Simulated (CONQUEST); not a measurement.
**TiOs under changes of volume**

One of the cells (14.609 Å³/atom); the others are scaled copies at fixed shape and fractional positions:

```
Os Ti
1.0
     3.08000    0.00000    0.00000
     0.00000    3.08000    0.00000
     0.00000    0.00000    3.08000
Os Ti
1 1
Cartesian
  0.0000 0.0000 0.0000
  1.5400 1.5400 1.5400
```

| Property | Result |
| --- | --- |
| Program | CONQUEST 1.3 |
| Functional | PBEsol |
| Potentials or basis | PseudoDojo NC PBEsol, DZP, grid of 36 × 36 × 36 points |
| k mesh | 9 × 9 × 9 |
| Occupations | fermi-dirac, width 0.05 eV |
| Spin | no spin polarisation |

| volume (Å³/atom) | energy over the lowest point (meV/atom) | pressure (GPa) |
| --- | --- | --- |
| 13.733 | 34.24 | 16.3 |
| 14.025 | ? | ? |
| 14.317 | 0.32 | 3.1 |
| 14.609 | 0.00 | -2.5 |
| 14.901 | 8.35 | -6.9 |
| 15.193 | 25.30 | -11.8 |
| 15.486 | 50.56 | -15.8 |

Question: What does the run at 14.025 Å³/atom give?

Answer: Energy over the lowest point 11.29 meV/atom; pressure 9.1 GPa.

Worked out: A Birch-Murnaghan fit of order 3 (a polynomial in V^(-2/3)) to the other rows has its minimum at 14.49 Å³/atom with B0 = V·E''(V) = 266 GPa and B' = 3.8. It gives 11.66 meV/atom at 14.025 Å³/atom, against the run's 11.29, and -dE/dV = 9.1 GPa, against 9.1.

Energies are extrapolated to zero smearing.

Caveats: the basis of atomic orbitals isn't converged, which shifts pressures, moduli and gaps.

Time and hardware: 7 timed runs behind this (PBEsol equation of state) needed 1.8 to 2.2 min of wall time each (median 2.1 min), on one thread of Intel Xeon Platinum 8488C (Sapphire Rapids). Launch command: `OMP_NUM_THREADS=1 Conquest`. The hosts were shared with other jobs.
